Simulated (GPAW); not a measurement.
A calculation with GPAW 26.7.0 of LaMg (cli, structure from a POSCAR):

POSCAR

```
LaMg
1.0
    3.9650000000      0.0000000000      0.0000000000
    0.0000000000      3.9650000000      0.0000000000
    0.0000000000      0.0000000000      3.9650000000
La Mg
1 1
Direct
    0.5000000000      0.5000000000      0.5000000000
    0.0000000000      0.0000000000      0.0000000000
```

Potentials or basis: GPAW PAW data sets (gpaw-data 1.2.1), pw.

The run is started by

```bash
$ OMP_NUM_THREADS=1 gpaw run POSCAR -p 'mode=PW(800),xc=PBE,kpts={size:(7,7,7),gamma:True},occupations={name:fermi-dirac,width:0.05},nbands=24,convergence={density:1e-05,energy:1e-05},maxiter=150,txt=gpaw.txt' --properties efs -w gs.gpw
```

Problem. Write the same calculation in another form: ASE script, structure typed inline.

Solution. As run:

run.py

```python
from ase import Atoms
from ase.dft.bandgap import bandgap
from ase.io import write
from ase.units import Bohr, GPa
from gpaw import GPAW, PW
from gpaw.elf import elf_from_dft_calculation

atoms = Atoms(['La', 'Mg'],
              cell=[[3.965, 0.0, 0.0],
                    [0.0, 3.965, 0.0],
                    [0.0, 0.0, 3.965]],
              scaled_positions=[[0.5, 0.5, 0.5],
                                [0.0, 0.0, 0.0]],
              pbc=True)

calc = GPAW(mode=PW(800),
            xc='PBE',
            kpts={'size': (7, 7, 7), 'gamma': True},
            occupations={'name': 'fermi-dirac', 'width': 0.05},
            nbands=24,
            convergence={'density': 1e-05, 'energy': 1e-05},
            maxiter=150,
            txt='gpaw.txt')
atoms.calc = calc
energy = atoms.get_potential_energy()
forces = atoms.get_forces()
stress = atoms.get_stress()
calc.write('gs.gpw')
write('result.traj', atoms)
print(f'Energy: {energy:.6f} eV')
print('Forces (eV/A):')
print(forces.round(4))
print('Stress (GPa):', (stress / GPa).round(3))
print('Fermi level:', round(calc.get_fermi_level(), 4), 'eV')
print(f'Gap: {bandgap(calc)[0]:.4f} eV, direct: {bandgap(calc, direct=True)[0]:.4f} eV')

# fields on the real-space grid
write('density.cube', atoms, data=calc.get_pseudo_density() * Bohr**3)
write('potential.cube', atoms, data=calc.get_electrostatic_potential())
write('elf.cube', atoms, data=elf_from_dft_calculation(calc).data)
```

Potentials or basis: GPAW PAW data sets (gpaw-data 1.2.1), pw.

Run with:

```sh
$ OMP_NUM_THREADS=1 python run.py
```

Both were run:

|  | cli, structure from a POSCAR | ASE script, structure typed inline |
| --- | --- | --- |
| Pressure | 0.3 GPa | 0.3 GPa |
| Band gap on the k mesh | none (metal or under the smearing width) | none (metal or under the smearing width) |

Keys that steer only the numerical path or the files written may differ.

Caveat: one-centre terms of the f shell are cut off.

Cost: two timed runs behind this (PBE single point; inputs of 2 atoms) took 21 s of wall time each, on one thread of Intel Xeon Platinum 8488C (Sapphire Rapids). The hosts were shared, so the times are rough.
